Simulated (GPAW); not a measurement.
The system is AlN.

```
CELL_PARAMETERS angstrom
3.11300 0.00000 0.00000
-1.55650 2.69594 0.00000
0.00000 0.00000 4.98100
ATOMIC_POSITIONS crystal
Al 0.66667 0.33333 0.50000
Al 0.33333 0.66667 0.00000
N 0.66667 0.33333 0.88000
N 0.33333 0.66667 0.38000
```

| Property | Result |
| --- | --- |
| Program | GPAW 26.7.0 |
| Task | relaxation of cell and atoms |
| Functional | revPBE |
| Potentials or basis | the program's PAW data sets (release 1.2.1) made for this functional |
| Cutoff | 800 eV |
| Basis | pw |
| k mesh | 7 × 7 × 5 |
| Occupations | fermi-dirac, width 0.05 eV |
| Spin | no spin polarisation |

At the start: pressure 7.5 GPa; volume 10.45 Å³/atom.

**Question.** How do energy, volume and symmetry change on relaxing?

**Answer.** Over 6 steps the energy falls by 10.6 meV/atom and the volume is 10.84 Å³/atom (+3.7 %); space group P6_3mc (No. 186, to 0.05 Å).

The path:
```csv
step,energy change (eV),largest force (eV/Å),pressure (GPa),volume (Å³)
1,0.0000,0.1404,7.46,41.80
2,-0.0112,0.0777,6.31,42.02
3,-0.0396,0.1088,1.02,43.12
4,-0.0412,0.0859,0.36,43.27
5,-0.0424,0.0268,-0.10,43.38
6,-0.0424,0.0052,-0.05,43.37
```

Final structure:
```xyz
4
Lattice="3.1505 0.0000 0.0000 -1.5752 2.7284 0.0000 0.0000 0.0000 5.0453" Properties=species:S:1:pos:R:3 pbc="T T T"
Al    1.5752    0.9095    2.5182
Al    0.0000    1.8189   -0.0044
N     1.5752    0.9095    4.4444
N     0.0000    1.8189    1.9217
```

Caveat: the real-space grid changes only in steps as the cell moves.

The revPBE cell relaxation behind this (4 atoms in its input) took 2.3 min (wall time) on one thread of Arm Neoverse V1. The host was shared with other jobs.
